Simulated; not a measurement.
Clamped-ion strain scan in MgTe

These are results of DFT PBEsol, scalar-relativistic, plane waves, PAW, not measurements. Cutoff 420 eV, Γ-centred 9×9×4 k-points, Gaussian smearing of 0.05 eV. Spin–orbit coupling is left out, which matters for the heavy elements here. No spin polarisation. Energies are free energies at this smearing, counted from the undisturbed cell; pressure is positive in compression.

The starting cell (as given, not relaxed at this level; it stands at 0.4 GPa):

```
Mg Te
1.0
     4.54000    0.00000    0.00000
    -2.27000    3.93176    0.00000
     0.00000    0.00000    7.39500
Mg Te
2 2
Direct
  0.33333 0.66667 0.00000
  0.66667 0.33333 0.50000
  0.33333 0.66667 0.37000
  0.66667 0.33333 0.87000
```

The cell is strained by ε times the Voigt pattern (1, -1, 0, 0, 0, 0) (xx, yy, zz, yz, xz, xy; engineering shear) with fractional coordinates fixed.

| ε | ΔE (meV/atom) | stress summed along the pattern (GPa, tension positive) | pressure (GPa) | gap on the mesh (eV) |
| --- | --- | --- | --- | --- |
| -0.0400 | 15.8 | -3.78 | 0.6 | 2.22 |
| -0.0200 | 4.0 | -1.92 | 0.5 | 2.34 |
| 0.0000 | 0.0 | 0.00 | 0.4 | 2.42 |
| 0.0100 | 1.0 | ? | 0.5 | ? |
| 0.0300 | 9.3 | 3.02 | 0.6 | 2.32 |

Question: Give the withheld values.

Answer: stress summed along the pattern (GPa, tension positive) at ε = 0.0100: 0.99; gap on the mesh (eV) at ε = 0.0100: 2.39.

Run times: 5 of the runs behind this (PBEsol single point; inputs of 4 atoms) took 15 to 33 s of wall time each (median 32 s), on one thread (processor not recorded). Launch command: `dft run input.yaml --threads 1 --pin off --max-ram 1228MiB --backend cpu --events-out ev --progress --plain --runs-dir out`. The program was a development build.
